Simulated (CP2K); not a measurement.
TaC: band structure with PBEsol

The system is TaC.

```
CELL_PARAMETERS angstrom
3.14380 0.00000 0.00000
1.57190 2.72261 0.00000
1.57190 0.90754 2.56690
ATOMIC_POSITIONS crystal
Ta 0.00000 0.00000 0.00000
C 0.50000 0.50000 0.50000
```

```yaml
Program: CP2K 2026.2
Task: band structure
Functional: PBEsol
Potentials_or_basis: POTENTIAL_UZH Ta GTH-PBE-q13, C GTH-PBE-q4; TZVP-MOLOPT-PBE-GTH basis
Density_cutoff: 6123 eV
k_mesh: 10 × 10 × 10
Occupations: fermi-dirac, width 0.01 eV
Spin: no spin polarisation
SCF_solver: diagonalisation with k points
Quickstep_method: GPW
EPS_DEFAULT: 1.0E-10
EPS_SCF: 1.0E-6
MAX_SCF: 100
SCF_GUESS: ATOMIC
k_points_reduced_by_the_point_group: yes
Mesh_centred_on_Gamma: yes
CHOLESKY: OFF
EPS_EIGVAL: 1.0E-7
MIXING_METHOD: BROYDEN_MIXING
MIXING_ALPHA: 0.4
NBUFFER: 8
NGRIDS: 5
Basis_sets: Ta TZVP-MOLOPT-PBE-GTH-q13, C TZVP-MOLOPT-PBE-GTH-q4
Potentials: Ta GTH-PBE-q13 of POTENTIAL_UZH, C GTH-PBE-q4 of POTENTIAL_UZH
ADDED_MOS: "[13]"
Points_a_segment_of_the_path_NPOINTS: 6
Bands_added_on_the_path: 6
REL_CUTOFF_Ry: 60 Ry
MIXING_BETA_1/bohr: 1.5 1/bohr
CUTOFF_of_the_grids: 450 Ry
```

The pressure is -3.0 GPa and the band gap on the k mesh is none (metal or under the smearing width). The mulliken charges are Ta -0.08; C +0.08 e.

Levels at the corners of the path, in eV from the Fermi level:
```csv
point,band 4,band 5,band 6,band 7,band 8,band 9,band 10,band 11,band 12,band 13
Γ,-34.84,-14.76,-1.26,-1.26,-1.26,-0.52,-0.52,-0.52,0.78,0.78
X,-35.10,-12.65,-4.54,-4.54,-1.75,-1.75,2.79,4.29,4.29,7.11
W,-35.11,-11.74,-5.29,-4.94,-4.94,1.69,1.69,4.31,5.16,6.67
K,-35.04,-11.86,-5.88,-4.83,-3.80,-0.59,3.31,4.16,6.51,6.58
Γ,-34.84,-14.76,-1.26,-1.26,-1.26,-0.52,-0.52,-0.52,0.78,0.78
L,-34.92,-10.25,-8.74,-5.44,-5.44,2.89,2.89,3.90,5.73,10.32
U,-35.04,-11.86,-5.88,-4.83,-3.80,-0.59,3.31,4.16,6.51,6.58
W,-35.11,-11.74,-5.29,-4.94,-4.94,1.69,1.69,4.31,5.16,6.67
L,-34.92,-10.25,-8.74,-5.44,-5.44,2.89,2.89,3.90,5.73,10.32
K,-35.04,-11.86,-5.88,-4.83,-3.80,-0.59,3.31,4.16,6.51,6.58
U,-35.04,-11.86,-5.88,-4.83,-3.80,-0.59,3.31,4.16,6.51,6.58
X,-35.10,-12.65,-4.54,-4.54,-1.75,-1.75,2.79,4.29,4.29,7.11
```

Run time: 86 s on 2 threads of Arm Neoverse V1 (shared host), peak memory 0.35 GiB.

Caveat: Mulliken charges move with the basis; the potentials were made for another functional, which shifts forces and pressure; spin-orbit coupling is left out, which moves the levels of the heavy elements; the basis of atomic orbitals isn't converged, which shifts pressures, moduli and gaps.
